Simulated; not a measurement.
Level of theory: DFT PBE, scalar-relativistic, plane waves, PAW. Settings: cutoff 420 eV, Γ-centred meshes spaced at most about 0.3 Å⁻¹ (2π included), Gaussian smearing. No spin polarisation.

All energies are static (0 K, no zero-point motion).

Compare these two cells of SnS2, each relaxed at this level.

A.

Space group I-42d (No. 122). a = 6.132 Å, b = 6.132 Å, c = 9.863 Å, α = 90.00°, β = 90.00°, γ = 90.00°
| atom | site | symmetry | x | y | z |
| --- | --- | --- | --- | --- | --- |
| Sn | 4a | -4.. | 0.0000 | 0.5000 | 0.2500 |
| S | 8d | .2. | 0.7661 | 0.7500 | 0.1250 |

B.

Space group Fd-3m:1 (No. 227). a = 10.550 Å, b = 10.550 Å, c = 10.550 Å, α = 90.00°, β = 90.00°, γ = 90.00°
```
atom  site  symmetry       x       y       z
  Sn   16c      .-3m  0.6250  0.8750  0.3750
   S   32e       .3m  0.8784  0.1216  0.1216
```

Problem. Which form is favoured at zero pressure, and by what margin per atom?

Solution. B is lower, by 56 meV/atom. A has space group I-42d (No. 122), 30.9 Å³/atom and a gap of 1.89 eV on its mesh; B has space group Fd-3m (No. 227), 24.5 Å³/atom and a gap of 1.20 eV. Counting S atoms around Sn (those within 1.25 times the shortest such distance or 1.15 times the sum of covalent radii, 1.27 where that leaves under three), A has Sn 4 and B has Sn 6. The denser one is the lower, and pressure would at first widen the difference. In A, around Sn lie 4 S at 2.43 Å; S has 2 Sn at 2.43 Å. In B, Sn is surrounded by 6 S at 2.60 Å; S has 3 Sn at 2.60 Å. Origin: A and B, each reached from a Materials Project cell. The lowest form computed isn't among them: it has the cadmium iodide type, space group P-3m1 (No. 164), 27.5 Å³/atom, is reached from a measured cell (COD) and lies 10 meV/atom below the best shown.

Kohn–Sham gaps at this level usually fall short of measured ones. Some candidate types were left out of the draw beforehand, so a known form may be missing.
